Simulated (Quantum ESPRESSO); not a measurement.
# InPt under changes of volume

One of the cells (18.774 Å³/atom); the others are scaled copies at fixed shape and fractional positions:

```
Pt In
1.0
     1.58244    0.91362    4.32863
    -1.58244    0.91362    4.32863
     0.00000   -1.82725    4.32863
Pt In
1 1
Direct
  0.00000 0.00000 0.00000
  0.50000 0.50000 0.50000
```

The cell comes from a database or a generator and needn't be the stable form of this composition.

```yaml
Program: Quantum ESPRESSO 7.5
Functional: PBE
Potentials_or_basis: SSSP 1.3 efficiency PBE
Cutoff: 748 eV
Density_cutoff: 5987 eV
k_mesh: 10 × 10 × 10
Occupations: fermi-dirac, width 0.05 eV
Spin: no spin polarisation
```

| volume (Å³/atom) | energy over the lowest point (meV/atom) | pressure (GPa) |
| --- | --- | --- |
| 17.648 | 28.40 | 9.0 |
| 18.023 | 11.39 | 5.4 |
| 18.399 | 2.24 | 2.3 |
| 18.774 | 0.00 | -0.5 |
| 19.150 | 3.84 | -2.9 |
| 19.525 | 13.00 | -5.0 |
| 19.901 | ? | ? |

What does the run at 19.901 Å³/atom give?

Energy over the lowest point 26.81 meV/atom; pressure -6.9 GPa.

Worked out: A Birch-Murnaghan fit of order 3 (a polynomial in V^(-2/3)) to the other rows has its minimum at 18.72 Å³/atom with B0 = V·E''(V) = 132 GPa and B' = 5.5 at fixed shape and positions, which overstates the stiffness. It gives 26.86 meV/atom at 19.901 Å³/atom, against the run's 26.81, and -dE/dV = -6.8 GPa, against -6.9.

Energies are extrapolated to zero smearing.

Timing: 7 timed runs behind this (PBE single point; inputs of 2 atoms) needed 2.7 to 2.9 min of wall time each (median 2.9 min), on one thread of Arm Neoverse V1. Launch command: `OMP_NUM_THREADS=1 pw.x -in pw.in > pw.out`. The hosts were shared with other jobs, which can slow a run.
